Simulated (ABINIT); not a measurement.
Crystal: LiMg.

```
Mg Li
1.0
     3.41533    0.00000    0.00000
     0.00000    3.41533    0.00000
     0.00000    0.00000    3.41533
Mg Li
1 1
Cartesian
  1.7077 1.7077 1.7077
  0.0000 0.0000 0.0000
```

The cell comes from a database or a generator and needn't be the stable form of this composition.

| Item | Value |
| --- | --- |
| Program | ABINIT 10.8.3 (patched build) |
| Task | single point |
| Functional | PBE |
| Potentials or basis | JTH PAW PBE v2.0 |
| Cutoff | 517 eV |
| k mesh | 8 × 8 × 8 |
| Occupations | fermi-dirac, width 0.05 eV |
| Spin | no spin polarisation |

On this cell: pressure -0.1 GPa; largest force zero by symmetry; band gap on the k mesh none (metal or under the smearing width).

The same run follows on a disturbed copy (atoms moved at random, drawn with an rms of 0.05 Å):

```
Mg Li
1.0
     3.41533    0.00000    0.00000
     0.00000    3.41533    0.00000
     0.00000    0.00000    3.41533
Mg Li
1 1
Cartesian
  1.7241 1.7466 1.7174
  -0.0226 0.0244 -0.0492
```

What does the disturbed cell give?

The energy (extrapolated to zero smearing) moves by +2.2 meV/atom; pressure -0.1 GPa; largest force 0.146 eV/Å; band gap on the k mesh none (metal or under the smearing width).

Forces in eV/Å, atoms in the order of the input:
```
Mg  -0.079 -0.023 -0.121
Li   0.079  0.023  0.121
```

Run times: of two timed runs behind this (PBE single point; inputs of 2 atoms), the shorter took 12 s of wall time and the longer 61 s, on one thread of Arm Neoverse V1. Launch command: `abinit run.abi > log 2>&1`. The hosts were shared, so the times are rough.
